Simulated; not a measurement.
## Tl₄Bi₃Te₈: nudged elastic band, vacancy jump

Computed with an electronic-structure code, DFT PBE, scalar-relativistic, plane waves, PAW. Settings: plane waves to 420 eV, k-mesh 3×3×4 (Γ-centred), Gaussian smearing 0.05 eV. Spin–orbit coupling is left out, which matters for the heavy elements here. No spin polarisation.

5 inner image(s), climbing off, force tolerance 0.05 eV/Å, at most 60 iterations, fixed cell.

The run took 32 min on 4 threads of Arm Neoverse V1, with other jobs on the host, peak memory 5.9 GiB.

Command:
```bash
dft run input.yaml --threads 4 --pin off --max-ram 9216MiB --backend cpu --events-out ev --progress --plain --runs-dir out
```

Input:
```yaml
crystal:
  lattice:
    - [4.5840574806, -7.9398204613, 0.0]
    - [-4.5840574806, -7.9398204613, 0.0]
    - [0.0, -5.2932136409, -7.9843782878]
  atoms:
    - { symbol: Tl, position: [0.5, 0.5, 0.0] }
    - { symbol: Tl, position: [0.0, 0.5, 0.0] }
    - { symbol: Tl, position: [0.5, 0.0, 0.0] }
    - { symbol: Tl, position: [0.0, 0.0, 0.0] }
    - { symbol: Bi, position: [0.5, 0.0, 0.5] }
    - { symbol: Bi, position: [0.0, 0.5, 0.5] }
    - { symbol: Bi, position: [0.5, 0.5, 0.5] }
    - { symbol: Te, position: [0.2587436997, 0.2587436997, 0.7240116973] }
    - { symbol: Te, position: [0.7420261442, 0.2715544201, 0.7444347543] }
    - { symbol: Te, position: [0.2715544201, 0.7420261442, 0.7444347543] }
    - { symbol: Te, position: [0.7423591483, 0.7423591483, 0.7439660427] }
    - { symbol: Te, position: [0.7412563003, 0.7412563003, 0.2759883027] }
    - { symbol: Te, position: [0.2579738558, 0.7284455799, 0.2555652457] }
    - { symbol: Te, position: [0.7284455799, 0.2579738558, 0.2555652457] }
    - { symbol: Te, position: [0.2576408517, 0.2576408517, 0.2560339573] }
basis:
  ecutwfc: 420
kpoints:
  mp_grid: { grid: [3, 3, 4] }
hamiltonian:
  xc: pbe
scf:
  occupations: { method: gaussian, width: 0.05 }
output:
  forces: true
neb:
  images: 5
  f_tol: 0.05
  max_iterations: 60
  order_check: false
  final_atoms:
    - { symbol: Tl, position: [0.5, 0.5, 0.0] }
    - { symbol: Tl, position: [0.0, 0.5, 0.0] }
    - { symbol: Tl, position: [0.5, 0.0, 0.0] }
    - { symbol: Tl, position: [0.0, 0.0, 0.0] }
    - { symbol: Bi, position: [0.0, 0.0, 0.5] }
    - { symbol: Bi, position: [0.0, 0.5, 0.5] }
    - { symbol: Bi, position: [0.5, 0.5, 0.5] }
    - { symbol: Te, position: [0.2420254954, 0.2715549469, 0.7444353231] }
    - { symbol: Te, position: [0.7587436725, 0.2587436725, 0.7240117347] }
    - { symbol: Te, position: [0.2423585787, 0.7423585787, 0.7439667055] }
    - { symbol: Te, position: [0.7715549469, 0.7420254954, 0.7444353231] }
    - { symbol: Te, position: [0.7579745046, 0.7284450531, 0.2555646769] }
    - { symbol: Te, position: [0.2412563275, 0.7412563275, 0.2759882653] }
    - { symbol: Te, position: [0.7576414213, 0.2576414213, 0.2560332945] }
    - { symbol: Te, position: [0.2284450531, 0.2579745046, 0.2555646769] }
  climbing: false
```

Output (its end):
```
...
SCF 21 converged in 9 iterations: F = -138807.697878 eV  dr2 = 2.75e-8
NEB image 5
iter 1 solved again at ethr=1.05e-5 eV; its pass at ethr=3.10e-3 eV (dr2=2.37e-2 eV) is discarded
SCF iter   1: F=—  HF=-138808.227883 eV  |F-HF|=—  |Δ(HF+E_count)|=         —  Δρ=2.01e-3  dr2=2.67e-2  ethr=1.05e-5  ⟨swp⟩=3.1  Hψ=10547  notcnv=0  defer=1
SCF iter   2: F=—  HF=-138808.231275 eV  |F-HF|=—  |Δ(HF+E_count)|=   3.39e-3  Δρ=1.91e-3  dr2=3.38e-2  ethr=1.05e-5  ⟨swp⟩=2.0  Hψ=5137  notcnv=0  defer=14
SCF iter   3: F=—  HF=-138808.220116 eV  |F-HF|=—  |Δ(HF+E_count)|=   1.12e-2  Δρ=1.76e-4  dr2=1.72e-4  ethr=1.05e-5  ⟨swp⟩=2.0  Hψ=4422  notcnv=0  defer=14
SCF iter   4: F=—  HF=-138808.220197 eV  |F-HF|=—  |Δ(HF+E_count)|=   8.11e-5  Δρ=5.37e-5  dr2=2.46e-5  ethr=7.66e-8  ⟨swp⟩=2.0  Hψ=4280  notcnv=0  defer=14
SCF iter   5: F=—  HF=-138808.220424 eV  |F-HF|=—  |Δ(HF+E_count)|=   2.26e-4  Δρ=2.15e-5  dr2=4.42e-6  ethr=1.09e-8  ⟨swp⟩=2.0  Hψ=4690  notcnv=0  defer=14
SCF iter   6: F=—  HF=-138808.220423 eV  |F-HF|=—  |Δ(HF+E_count)|=   1.90e-7  Δρ=5.69e-6  dr2=2.33e-7  ethr=1.97e-9  ⟨swp⟩=2.0  Hψ=3834  notcnv=0  defer=14
SCF iter   7: F=-138808.220423 eV  HF=-138808.220423 eV  |F-HF|=8.88e-9  |Δ(HF+E_count)|=   6.72e-8  Δρ=2.05e-6  dr2=3.41e-8  ethr=4.44e-11  ⟨swp⟩=5.0  Hψ=8671  notcnv=0
SCF 22 converged in 7 iterations: F = -138808.220423 eV  dr2 = 3.41e-8
NEB iter   4: max|band force component| = 2.906e-1 eV/Å  barrier→ = 0.9984 eV  barrier← = 0.9984 eV  Δτ_max = 0.1961 Å  (41 SCF iters)
```

The run was cut off at its time limit.

Last band, not converged:

```tsv
image	s (Å)	ΔE (eV)
0	0.000	0.000
1	0.927	0.233
2	1.855	0.755
3	2.782	0.998
4	3.709	0.755
5	4.636	0.233
6	5.564	0.000
```

Highest image over the start 0.998 eV, over the end 0.998 eV. The order of the saddle wasn't checked, and a path that keeps a symmetry can read too high. Without a climbing image the barrier can read too low.

By iteration:

| iteration | largest band force component (eV/Å) | highest image (eV) |
| --- | --- | --- |
| 1 | 5.428 | 4.760 |
| 2 | 2.312 | 2.321 |
| 3 | 1.171 | 1.582 |
| 4 | 0.291 | 0.998 |

Images of the last band (Å, true forces in eV/Å):

```xyz
15
Lattice="4.584 -7.940 0.000 -4.584 -7.940 0.000 0.000 -5.293 -7.984" Properties=species:S:1:pos:R:3:forces:R:3 pbc="T T T" image=0 dE_eV=0.0000
Tl    0.000   -7.940    0.000    0.000    0.000    0.000
Tl   -2.292   -3.970    0.000    0.000    0.000    0.000
Tl    2.292   -3.970    0.000    0.000    0.000    0.000
Tl    0.000    0.000    0.000    0.000    0.000    0.000
Bi    2.292   -6.617   -3.992    0.000    0.000    0.000
Bi   -2.292   -6.617   -3.992    0.000    0.000    0.000
Bi    0.000  -10.586   -3.992    0.000    0.000    0.000
Te    0.000   -7.941   -5.781    0.000   -0.002   -0.004
Te    2.157  -11.988   -5.944    0.000    0.003    0.005
Te   -2.157  -11.988   -5.944    0.000    0.003    0.005
Te    0.000  -15.726   -5.940    0.000    0.000    0.005
Te    0.000  -13.232   -2.204    0.000    0.002    0.004
Te   -2.157   -9.185   -2.041    0.000   -0.003   -0.005
Te    2.157   -9.185   -2.041    0.000   -0.003   -0.005
Te    0.000   -5.446   -2.044    0.000    0.000   -0.005
15
Lattice="4.584 -7.940 0.000 -4.584 -7.940 0.000 0.000 -5.293 -7.984" Properties=species:S:1:pos:R:3:forces:R:3 pbc="T T T" image=1 dE_eV=0.2327
Tl    0.100   -8.116   -0.001   -0.026    0.049   -0.001
Tl   -2.439   -3.711    0.001    0.007   -0.016    0.000
Tl    2.223   -4.064    0.083   -0.041   -0.006   -0.037
Tl    0.116    0.015   -0.083    0.024    0.034    0.036
Bi    1.949   -6.024   -3.988    0.243   -0.416    0.004
Bi   -2.448   -6.735   -4.018    0.043    0.051    0.021
Bi    0.180  -10.509   -3.970   -0.070   -0.012   -0.025
Te    0.007   -7.834   -5.748   -0.072   -0.059   -0.050
Te    2.262  -12.059   -5.889   -0.084    0.029   -0.034
Te   -2.083  -11.820   -6.068   -0.013    0.006    0.053
Te   -0.062  -15.786   -5.923   -0.075    0.098    0.009
Te   -0.091  -13.181   -2.237    0.088    0.032    0.050
Te   -2.150   -9.315   -2.098    0.016    0.084    0.032
Te    2.241   -9.161   -2.062   -0.045    0.116   -0.008
Te   -0.187   -5.430   -1.914    0.005    0.011   -0.051
15
Lattice="4.584 -7.940 0.000 -4.584 -7.940 0.000 0.000 -5.293 -7.984" Properties=species:S:1:pos:R:3:forces:R:3 pbc="T T T" image=2 dE_eV=0.7553
Tl    0.143   -8.193   -0.002   -0.024    0.050   -0.002
Tl   -2.456   -3.661    0.006    0.009    0.020    0.012
Tl    2.205   -4.051    0.145   -0.054   -0.014   -0.033
Tl    0.113    0.037   -0.146    0.038    0.038    0.034
Bi    1.562   -5.357   -3.993    0.283   -0.490    0.008
Bi   -2.499   -6.763   -4.027    0.065    0.056    0.036
Bi    0.230  -10.482   -3.958   -0.085   -0.026   -0.037
Te    0.079   -7.704   -5.656    0.035    0.034    0.083
Te    2.387  -12.054   -5.788   -0.115    0.017   -0.024
Te   -2.042  -11.661   -6.255    0.059    0.126   -0.095
Te    0.036  -15.888   -5.921   -0.045    0.032   -0.051
Te   -0.249  -13.185   -2.331   -0.057   -0.020   -0.102
Te   -2.212   -9.417   -2.197    0.041    0.108    0.026
Te    2.282   -9.299   -2.066   -0.007    0.052    0.052
Te   -0.343   -5.389   -1.726   -0.141    0.015    0.093
15
Lattice="4.584 -7.940 0.000 -4.584 -7.940 0.000 0.000 -5.293 -7.984" Properties=species:S:1:pos:R:3:forces:R:3 pbc="T T T" image=3 dE_eV=0.9984
Tl    0.152   -8.231   -0.001    0.089   -0.182   -0.002
Tl   -2.444   -3.679    0.001   -0.089    0.182    0.002
Tl    2.164   -4.046    0.170    0.015    0.009   -0.004
Tl    0.128    0.076   -0.170   -0.015   -0.009    0.004
Bi    1.146   -4.632   -3.992    0.000    0.000    0.000
Bi   -2.524   -6.747   -4.001   -0.027   -0.021   -0.109
Bi    0.232  -10.456   -3.983    0.027    0.021    0.109
Te    0.052   -7.640   -5.648    0.058    0.186    0.212
Te    2.582  -12.014   -5.651    0.186   -0.040    0.228
Te   -1.951  -11.702   -6.390    0.273    0.155   -0.291
Te    0.010  -15.884   -5.879    0.088    0.063   -0.039
Te   -0.290  -13.129   -2.334   -0.186    0.040   -0.228
Te   -2.345   -9.563   -2.336   -0.058   -0.186   -0.212
Te    2.282   -9.258   -2.106   -0.088   -0.063    0.039
Te   -0.341   -5.501   -1.595   -0.273   -0.155    0.291
15
Lattice="4.584 -7.940 0.000 -4.584 -7.940 0.000 0.000 -5.293 -7.984" Properties=species:S:1:pos:R:3:forces:R:3 pbc="T T T" image=4 dE_eV=0.7553
Tl    0.164   -8.249   -0.006   -0.009   -0.020   -0.012
Tl   -2.435   -3.717    0.002    0.024   -0.050    0.002
Tl    2.179   -4.007    0.146   -0.038   -0.038   -0.034
Tl    0.087    0.081   -0.145    0.054    0.014    0.033
Bi    0.730   -3.907   -3.991   -0.283    0.490   -0.008
Bi   -2.522   -6.720   -4.026    0.085    0.026    0.037
Bi    0.207  -10.440   -3.957   -0.065   -0.056   -0.036
Te   -0.080   -7.786   -5.787   -0.041   -0.108   -0.026
Te    2.541  -11.958   -5.654    0.057    0.020    0.102
Te   -1.949  -11.814   -6.258    0.141   -0.015   -0.093
Te    0.010  -15.844   -5.918    0.007   -0.052   -0.052
Te   -0.095  -13.089   -2.196    0.115   -0.017    0.024
Te   -2.371   -9.499   -2.329   -0.035   -0.034   -0.083
Te    2.256   -9.254   -2.064    0.045   -0.032    0.051
Te   -0.250   -5.542   -1.730   -0.059   -0.126    0.095
15
Lattice="4.584 -7.940 0.000 -4.584 -7.940 0.000 0.000 -5.293 -7.984" Properties=species:S:1:pos:R:3:forces:R:3 pbc="T T T" image=5 dE_eV=0.2327
Tl    0.147   -8.199   -0.001   -0.007    0.016    0.000
Tl   -2.392   -3.794    0.001    0.026   -0.049    0.001
Tl    2.176   -3.985    0.083   -0.024   -0.034   -0.036
Tl    0.069    0.094   -0.083    0.041    0.006    0.037
Bi    0.343   -3.239   -3.997   -0.243    0.416   -0.004
Bi   -2.472   -6.694   -4.015    0.070    0.012    0.025
Bi    0.156  -10.468   -3.967   -0.043   -0.051   -0.021
Te   -0.142   -7.888   -5.887   -0.016   -0.084   -0.032
Te    2.384  -11.962   -5.747   -0.088   -0.032   -0.050
Te   -2.105  -11.772   -6.071   -0.005   -0.011    0.051
Te    0.051  -15.982   -5.922    0.045   -0.116    0.008
Te    0.030  -13.084   -2.096    0.084   -0.029    0.034
Te   -2.299   -9.369   -2.237    0.072    0.059    0.050
Te    2.354   -9.357   -2.061    0.075   -0.098   -0.009
Te   -0.209   -5.383   -1.917    0.013   -0.006   -0.053
15
Lattice="4.584 -7.940 0.000 -4.584 -7.940 0.000 0.000 -5.293 -7.984" Properties=species:S:1:pos:R:3:forces:R:3 pbc="T T T" image=6 dE_eV=0.0000
Tl    0.000   -7.940    0.000    0.000    0.000    0.000
Tl   -2.292   -3.970    0.000    0.000    0.000    0.000
Tl    2.292   -3.970    0.000    0.000    0.000    0.000
Tl    0.000    0.000    0.000    0.000    0.000    0.000
Bi    0.000   -2.647   -3.992    0.000    0.000    0.000
Bi   -2.292   -6.617   -3.992    0.000    0.000    0.000
Bi    0.000  -10.586   -3.992    0.000    0.000    0.000
Te   -0.135   -8.018   -5.944    0.000    0.003    0.005
Te    2.292  -11.911   -5.781    0.000   -0.002   -0.004
Te   -2.292  -11.756   -5.940    0.000    0.000    0.005
Te    0.135  -15.958   -5.944    0.000    0.003    0.005
Te    0.135  -13.155   -2.041    0.000   -0.003   -0.005
Te   -2.292   -9.262   -2.204    0.000    0.002    0.004
Te    2.292   -9.416   -2.044    0.000    0.000   -0.005
Te   -0.135   -5.215   -2.041    0.000   -0.003   -0.005
```